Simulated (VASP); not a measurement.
## SnPt: single point with PBE

The system is SnPt.

```xyz
4
Lattice="4.1849 0.0000 0.0000 -2.0924 3.6242 0.0000 0.0000 0.0000 5.5101" Properties=species:S:1:pos:R:3 pbc="T T T"
Sn    0.0000    2.4161    1.3775
Sn    2.0924    1.2081    4.1326
Pt    0.0000    0.0000    0.0000
Pt    0.0000    0.0000    2.7551
```

```
Program             : VASP 6.6.1
Task                : single point
Functional          : PBE
Potentials or basis : VASP PAW PBE potentials, release 64 (Sn_d, Pt)
Cutoff              : 520 eV
k mesh              : 12 × 12 × 8
Occupations         : gaussian, width 0.1 eV
Spin                : no spin polarisation
```

```yaml
Pressure: -0.1 GPa
Band_gap_on_the_k_mesh: none (metal or under the smearing width)
```

Stress tensor (GPa, compression positive):
```
-0.10  0.00  0.00
 0.00 -0.10  0.00
 0.00  0.00 -0.18
```

Levels at points of the mesh, in eV from the Fermi level:
```tsv
k point	band 21	band 22	band 23	band 24	band 25	band 26	band 27	band 28
(0.00, 0.00, 0.00)	-1.82	-1.82	1.17	1.71	1.71	3.73	4.67	5.02
(0.50, 0.00, 0.00)	-1.96	-1.80	-1.80	-1.64	-1.36	0.80	2.55	5.07
(0.00, 0.00, 0.50)	-3.19	-3.19	0.89	0.89	3.90	3.90	3.90	3.90
(0.50, 0.00, 0.50)	-2.83	-2.83	-2.45	-2.45	1.62	1.62	3.19	3.19
```

Run time: 110 s on 1 thread of Intel(R) Xeon(R) 6975P-C (Granite Rapids), on a shared host, peak memory 0.36 GiB.

The run has no spin-orbit coupling, so splittings on Pt are missing.
